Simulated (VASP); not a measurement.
Crystal: HfBe2.

```
Hf Be
1.0
     3.77950    0.00000    0.00000
    -1.88975    3.27314    0.00000
     0.00000    0.00000    3.16996
Hf Be
1 2
Direct
  0.00000 0.00000 0.00000
  0.66667 0.33333 0.50000
  0.33333 0.66667 0.50000
```

The cell comes from a database or a generator and needn't be the stable form of this composition.

```yaml
Program: VASP 6.6.1
Task: relaxation of cell and atoms
Functional: r2SCAN
Dispersion: D3(BJ)
Potentials_or_basis: VASP PAW PBE potentials, release 64 (Hf_pv, Be)
Cutoff: 600 eV
k_mesh: 8 × 8 × 8
Occupations: methfessel-paxton, width 0.1 eV
Spin: no spin polarisation
```

At the start: pressure -2.6 GPa; volume 13.07 Å³/atom.

Q: How do energy, volume and symmetry change on relaxing?

A: Over 4 steps the energy falls by 2.7 meV/atom and the volume is 12.82 Å³/atom (-1.9 %); space group P6/mmm (No. 191, to 0.05 Å).

Step by step:
```csv
step,energy change (eV),largest force (eV/Å),pressure (GPa),volume (Å³)
1,0.0000,0.0000,-2.56,39.22
2,-0.0058,0.0000,1.62,38.04
3,-0.0076,0.0000,0.20,38.42
4,-0.0081,0.0000,0.06,38.47
```

Final structure:
```cif
data_structure
_symmetry_space_group_name_H-M 'P 1'
_symmetry_Int_Tables_number 1
_cell_length_a 3.7680
_cell_length_b 3.7680
_cell_length_c 3.1285
_cell_angle_alpha 90.000
_cell_angle_beta 90.000
_cell_angle_gamma 120.000
_cell_volume 38.47
loop_
_atom_site_label
_atom_site_type_symbol
_atom_site_fract_x
_atom_site_fract_y
_atom_site_fract_z
_atom_site_occupancy
Hf1 Hf 0.00000 0.00000 0.00000 1
Be1 Be 0.66667 0.33333 0.50000 1
Be2 Be 0.33333 0.66667 0.50000 1
```

Caveat: the PAW data sets were made with another functional, which shifts forces and pressure a little; pairwise dispersion overbinds metals, which lowers pressure and volume.

Run time: the r2SCAN+D3(BJ) cell relaxation behind this (3 atoms in its input) took 8 min (wall time) on one MPI rank of AMD EPYC 7R43 (Zen 3). The command was `mpirun -np 1 vasp_std > vasp.out`. The host was shared, so the time is rough.
